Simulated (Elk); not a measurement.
## BiSb: computed DOS

```
Sb Bi
1.0
     2.22630    1.28535    3.97515
    -2.22630    1.28535    3.97515
     0.00000   -2.57070    3.97515
Sb Bi
1 1
Direct
  0.76803 0.76803 0.76803
  0.23197 0.23197 0.23197
```

The cell is the one relaxed in the Materials Project (mp-1227290), not relaxed further here; entries there can be hypothetical.

Spin–orbit coupling is left out, though it moves levels of the heavy atoms by tenths of an eV or more.

Computed with Elk 11.2.3 with local patches, DFT, PBE, all-electron APW+lo, Dirac cores, scalar-relativistic bands.

The runs use a Γ-centred 9×9×9 k mesh, Fermi–Dirac smearing of 0.0816 eV, R·Kmax = 8 on the mean sphere radius, lmax = 10, no spin polarisation; no run of a second program bears this one out, and levels, gaps and moments can depend on Elk's basis and start.

States per eV and cell, averaged over 0.4 eV, from -4.9 to 3.8 eV, with energies (bin centres) from the valence-band top; empty bins are left out. The partial columns, the largest 3 alone, are parts inside the muffin-tin spheres by angular momentum, or the part between the spheres (interstitial), summed over atoms of an element.

```csv
E (eV),total,interstitial,Bi p,Sb p
-4.8,0.10,0.06,0.02,0.02
-4.4,0.63,0.36,0.13,0.12
-4.0,0.93,0.53,0.20,0.18
-3.6,1.02,0.56,0.23,0.21
-3.2,1.42,0.76,0.32,0.29
-2.8,1.75,0.90,0.40,0.38
-2.4,1.80,0.90,0.42,0.40
-2.1,1.83,0.89,0.43,0.42
-1.7,1.80,0.84,0.42,0.44
-1.3,1.78,0.81,0.40,0.46
-0.9,1.50,0.68,0.30,0.40
-0.5,0.85,0.39,0.14,0.23
-0.1,0.16,0.07,0.02,0.04
0.2,0.04,0.02,0.01,0.01
0.6,0.59,0.29,0.15,0.09
1.0,1.69,0.80,0.42,0.28
1.4,1.65,0.77,0.41,0.30
1.8,1.49,0.69,0.36,0.30
2.2,1.77,0.86,0.41,0.35
2.6,1.57,0.76,0.36,0.32
2.9,1.30,0.58,0.33,0.29
3.3,1.39,0.62,0.34,0.32
3.7,1.40,0.63,0.33,0.32
```

Q: Which of the resolved shells contributes most in the top eV of the valence band?

A: Sb p, with 27 % of all states there; Bi p follows with 18 %.

The Elk run behind this (2 atoms in its input) took 3.1 min on one thread (processor not recorded).
